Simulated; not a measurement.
Electric field gradients in FeBiO₃ under strain

The cell is a refined structure from the COD, relaxed with PBE at fixed cell and then changed (z stretched by 2 %, ions relaxed).

```
Fe Bi O
1.0
     5.57690    0.00000    0.00000
    -2.78835    4.82991    0.00000
    -0.00005   -3.21919    4.70983
Fe Bi O
2 2 6
Cartesian
  1.5630 1.4099 3.7348
  -1.2254 3.0195 1.3799
  4.3515 -0.2003 2.1644
  1.5628 -1.8099 4.5194
  3.2246 1.9032 2.8463
  0.3051 2.6024 2.8461
  0.0324 4.2119 0.4912
  1.1592 -0.2756 2.8461
  -0.8218 1.3340 0.4912
  2.6898 3.5127 0.4914
```

Sites (sets of like atoms) are named by element and the number of their first atom in this list.

Method: Kohn–Sham DFT, PBE, plane waves and PAW, scalar-relativistic, collinear spin, 420 eV cutoff, Γ-centred 7×8×7 k-points, Fermi–Dirac smearing 0.02 eV. Start moments as typed (μB): 5 on each Fe, none on the rest. The program fits them to the shells of the files, so those used differ somewhat.

C_Q = eQV_zz/h, which is 24.18 MHz for Q = 1 b and V_zz = 10²¹ V/m²; η = (V_xx − V_yy)/V_zz.

²⁰⁹Bi: I = 9/2, Q = -516.0 mb; 17O: I = 5/2, Q = -25.58 mb. Q values from Pyykkö, Mol. Phys. 116, 1328 (2018).

| site | atoms (order as listed) | first shell | V_zz (10²¹ V/m²) | η | C_Q (MHz) |
| --- | --- | --- | --- | --- | --- |
| Fe | 1, 2 | 6 O at 1.95–2.16 Å | 2.53 | 0.00 | – |
| Bi | 3, 4 | 6 O at 2.31–2.48 Å | -19.60 | 0.00 | 245 |
| O | 5, 6, 7, 8, 9, 10 | 2 Fe at 1.95–2.16 Å, 2 Bi at 2.31–2.48 Å; also 1 Bi at 3.26 Å | -3.12 | 0.34 | 1.93 |

Fe has no stable isotope with a ground-state quadrupole moment in the table, so no C_Q is given.

The moments were started parallel, and the run ended with some of them reversed. Spin–orbit coupling is left out, which by the program's warning shifts gradients at and beside heavy atoms such as Bi by some per cent, and by up to a factor of two. With these PAW files V_zz is typically within 2 to 3 % of all-electron values, but misses above 10 % occur on Fe. The magnetic order is the one that the run reached from its start moments, not necessarily the measured one.

The relaxation (5 steps) took 2.7 min of wall time (10 min of CPU time) and 3.3 GiB at its peak, on 4 threads of AMD EPYC 9R45 96-Core Processor (Zen 5) (x86_64; 16 cores open to the job, memory cap 8.0 GiB, no GPU), a shared host with a load of 0.4 a core.
